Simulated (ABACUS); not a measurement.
The system is GeSe.

```xyz
2
Lattice="0.0000 2.8085 2.8085 2.8085 0.0000 2.8085 2.8085 2.8085 0.0000" Properties=species:S:1:pos:R:3 pbc="T T T"
Se    2.8085    2.8085    2.8085
Ge    0.0000    0.0000    0.0000
```

Measurements of this composition are mostly on another form, of space group No. 62.

* Program: ABACUS 3.10.1
* Task: single point
* Functional: PBE
* Potentials or basis: PseudoDojo NC SR 0.4.1 PBE standard
* Cutoff: 1184 eV
* Density cutoff: 4735 eV
* Basis: plane waves
* k mesh: 8 × 8 × 8
* Occupations: fermi-dirac, width 0.05 eV
* Spin: no spin polarisation

On this cell: pressure 1.5 GPa; largest force zero by symmetry; band gap on the k mesh 0.14 eV, direct.

The same run follows on a disturbed copy (atoms moved at random, drawn with an rms of 0.05 Å):

```
Se Ge
1.0
     0.00000    2.80845    2.80845
     2.80845    0.00000    2.80845
     2.80845    2.80845    0.00000
Se Ge
1 1
Direct
  0.50977 0.48119 0.50416
  0.97946 0.01149 0.99643
```

Problem. What changes?

Solution. The energy moves by -3.7 meV/atom; pressure 1.7 GPa; largest force 0.080 eV/Å; band gap on the k mesh 0.17 eV, direct.

Forces on the atoms (eV/Å):
```
Se  -0.039  0.070  0.000
Ge   0.039 -0.070  0.000
```

Stress tensor (GPa, compression positive):
```
 1.71 -0.23  0.00
-0.23  1.92  0.00
 0.00  0.00  1.61
```

The energy falls, though the first cell shows no forces: that form is unstable against this distortion, unless noise or another electronic state is at work.

A k mesh can miss the band edges.

Timing: of two timed runs behind this (PBE single point; inputs of 2 atoms), the shorter took 8.4 s of wall time and the longer 63 s, on 4 MPI ranks of Intel Xeon 6975P-C (Granite Rapids). Launch command: `OMP_NUM_THREADS=1 mpirun -np 4 abacus > log`. The hosts were shared with other jobs.
